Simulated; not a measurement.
Input, command and steps of a relaxation.

```yaml
crystal:
  lattice:
    - [-2.9003648963, 2.9003648963, 4.825879736]
    - [2.9003648963, -2.9003648963, 4.825879736]
    - [2.9003648963, 2.9003648963, -4.825879736]
  atoms:
    - { symbol: Ge, position: [0.5, 0.5, 0.0] }
    - { symbol: Ge, position: [0.25, 0.75, 0.5] }
    - { symbol: Se, position: [0.3749839805, 0.8760775556, 0.0010411903] }
    - { symbol: Se, position: [0.1239224444, 0.1249636347, 0.4989064249] }
    - { symbol: Se, position: [0.8750363653, 0.3739427902, 0.9989588097] }
    - { symbol: Se, position: [0.6260572098, 0.6250160195, 0.5010935751] }
basis:
  ecutwfc: 420
kpoints:
  mp_grid: { grid: [8, 8, 8] }
hamiltonian:
  xc: pbesol
scf:
  occupations: { method: gaussian, width: 0.02 }
output:
  forces: true
  stress: true
  eigenvalues: true
relax:
  adjacent_minimum: "off"
  f_tol: 0.008
  max_steps: 50
  cell: { stress_tol: 0.08, p_target: -1.0 }
```

```bash
dft run input.yaml --threads 1 --pin off --max-ram 2560MiB --backend cpu --events-out ev --progress --plain --runs-dir out
```

The calculation used an electronic-structure code, DFT PBEsol, scalar-relativistic, plane waves, PAW.

Of 6 frames 6 are shown, positions in Å and forces in eV/Å; the SCF threshold varies from step to step. Steps run on the plane waves of an earlier cell, with a Pulay correction in the pressure. The basis is chosen afresh for the last frame, the zero of the energies, and at times for earlier ones too; energy and pressure step there, also at an unchanged geometry. The relaxation lowers the enthalpy F + PV at the target pressure, so the free energy itself can rise.

```xyz
6
Lattice="-2.9004 2.9004 4.8259 2.9004 -2.9004 4.8259 2.9004 2.9004 -4.8259" Properties=species:S:1:pos:R:3:forces:R:3 pbc="T T T" step=1 free_energy_over_end_meV_per_atom=-6.10 pressure_GPa=-0.55
Ge    0.0000    0.0000    4.8259    0.0000    0.0000    0.0000
Ge    2.9004    0.0000    2.4129    0.0000    0.0000    0.0000
Se    1.4564   -1.4503    6.0324   -0.0872    0.0015   -0.0013
Se    1.4500    1.4440   -1.2066    0.0015    0.0872    0.0013
Se    1.4440    4.3507    1.2066    0.0872   -0.0015   -0.0013
Se    1.4503    1.4564    3.6193   -0.0015   -0.0872    0.0013
6
Lattice="-2.9524 2.9524 4.8944 2.9524 -2.9524 4.8944 2.9524 2.9524 -4.8944" Properties=species:S:1:pos:R:3:forces:R:3 pbc="T T T" step=2 free_energy_over_end_meV_per_atom=-0.90 pressure_GPa=-0.92
Ge    0.0000    0.0000    4.8944    0.0000    0.0000    0.0000
Ge    2.9524    0.0000    2.4472    0.0000    0.0000    0.0000
Se    1.4141   -1.4762    6.1180    0.0275    0.0002   -0.0001
Se    1.4761    1.5382   -1.2236    0.0002   -0.0275    0.0001
Se    1.5382    4.4286    1.2236   -0.0275   -0.0002   -0.0001
Se    1.4762    1.4141    3.6708   -0.0002    0.0275    0.0001
6
Lattice="-2.9655 2.9655 4.8634 2.9655 -2.9655 4.8634 2.9655 2.9655 -4.8634" Properties=species:S:1:pos:R:3:forces:R:3 pbc="T T T" step=3 free_energy_over_end_meV_per_atom=-0.94 pressure_GPa=-1.01
Ge    0.0000    0.0000    4.8634    0.0000    0.0000    0.0000
Ge    2.9655    0.0000    2.4317    0.0000    0.0000    0.0000
Se    1.4164   -1.4828    6.0793    0.0011    0.0000    0.0001
Se    1.4828    1.5491   -1.2158    0.0000   -0.0011   -0.0001
Se    1.5491    4.4483    1.2158   -0.0011    0.0000    0.0001
Se    1.4828    1.4164    3.6476    0.0000    0.0011   -0.0001
6
Lattice="-3.0183 3.0183 4.7494 3.0183 -3.0183 4.7494 3.0183 3.0183 -4.7494" Properties=species:S:1:pos:R:3:forces:R:3 pbc="T T T" step=4 free_energy_over_end_meV_per_atom=0.30 pressure_GPa=-1.10
Ge    0.0000    0.0000    4.7494    0.0000    0.0000    0.0000
Ge    3.0183    0.0000    2.3747    0.0000    0.0000    0.0000
Se    1.4140   -1.5091    5.9367   -0.0245   -0.0004    0.0003
Se    1.5092    1.6043   -1.1873   -0.0004    0.0245   -0.0003
Se    1.6043    4.5274    1.1873    0.0245    0.0004    0.0003
Se    1.5091    1.4140    3.5620    0.0004   -0.0245   -0.0003
6
Lattice="-3.0201 3.0201 4.7423 3.0201 -3.0201 4.7423 3.0201 3.0201 -4.7423" Properties=species:S:1:pos:R:3:forces:R:3 pbc="T T T" step=5 free_energy_over_end_meV_per_atom=0.23 pressure_GPa=-0.97
Ge    0.0000    0.0000    4.7423    0.0000    0.0000    0.0000
Ge    3.0201    0.0000    2.3712    0.0000    0.0000    0.0000
Se    1.4105   -1.5100    5.9280    0.0052    0.0000   -0.0003
Se    1.5101    1.6096   -1.1857    0.0000   -0.0052    0.0003
Se    1.6096    4.5301    1.1857   -0.0052    0.0000   -0.0003
Se    1.5100    1.4105    3.5566    0.0000    0.0052    0.0003
6
Lattice="-3.0201 3.0201 4.7423 3.0201 -3.0201 4.7423 3.0201 3.0201 -4.7423" Properties=species:S:1:pos:R:3:forces:R:3 pbc="T T T" step=6 free_energy_over_end_meV_per_atom=0.00 pressure_GPa=-0.97
Ge    0.0000    0.0000    4.7423    0.0000    0.0000    0.0000
Ge    3.0201    0.0000    2.3712    0.0000    0.0000    0.0000
Se    1.4105   -1.5100    5.9280    0.0050    0.0000   -0.0003
Se    1.5101    1.6096   -1.1857    0.0000   -0.0050    0.0003
Se    1.6096    4.5301    1.1857   -0.0050    0.0000   -0.0003
Se    1.5100    1.4105    3.5566    0.0000    0.0050    0.0003
```

The run took 4.5 min on 1 thread of Intel(R) Xeon(R) Platinum 8488C (Sapphire Rapids), on a shared host, peak memory 0.84 GiB.